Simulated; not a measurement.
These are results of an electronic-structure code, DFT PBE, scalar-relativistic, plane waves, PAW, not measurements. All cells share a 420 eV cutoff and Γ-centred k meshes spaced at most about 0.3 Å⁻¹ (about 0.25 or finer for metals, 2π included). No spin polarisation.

Each guess is relaxed in cell and atoms at zero pressure, on a coarse mesh first where it starts far from rest and then on a converged one. The steps can't lower the symmetry of the start, but it can rise. Energies are static (0 K, no zero-point motion).

This guess for ScCu isn't its lowest structure:

```
CELL_PARAMETERS angstrom
0.00000 2.59897 2.59897
2.59897 0.00000 2.59897
2.59897 2.59897 0.00000
ATOMIC_POSITIONS crystal
Sc 0.00000 0.00000 0.00000
Cu 0.75000 0.75000 0.75000
```

Question: What does it relax into?

Answer: F-43m at 17.6 Å³/atom → F-43m (zinc blende type) at 25.1 Å³/atom. Conventional cell: a = 5.856 Å. Sc has 4 Cu at 2.54 Å; Cu is surrounded by 4 Sc at 2.54 Å.

Space group F-43m (No. 216). a = 5.856 Å, b = 5.856 Å, c = 5.856 Å, α = 90.00°, β = 90.00°, γ = 90.00°
```csv
atom,site,symmetry,x,y,z
Sc,4a,-43m,0.0000,0.0000,0.0000
Cu,4c,-43m,0.2500,0.2500,0.2500
```

Question: Compare it with the lowest ScCu structure at this level.

Answer: It lies 0.90 eV/atom above the lowest of the 6 forms computed, a structure that the Crystallography Open Database (COD) lists, of the caesium chloride type. Space group Pm-3m (No. 221), cubic, a = 3.259 Å. Around Sc lie 8 Cu at 2.82 Å and 6 Sc at 3.26 Å; Cu is surrounded by 8 Sc at 2.82 Å and 6 Cu at 3.26 Å. That form has 17.3 Å³/atom and no gap on its mesh, nor has the guess's end. Counting all near atoms (those within 1.25 times the shortest distance at each site; a plus sign parts nearer from farther groups), the guess's end has Sc 4, Cu 4 and the lowest form has Sc 8+6, Cu 8+6.

Some candidate types were left out of the draw beforehand, so a known form may be missing.
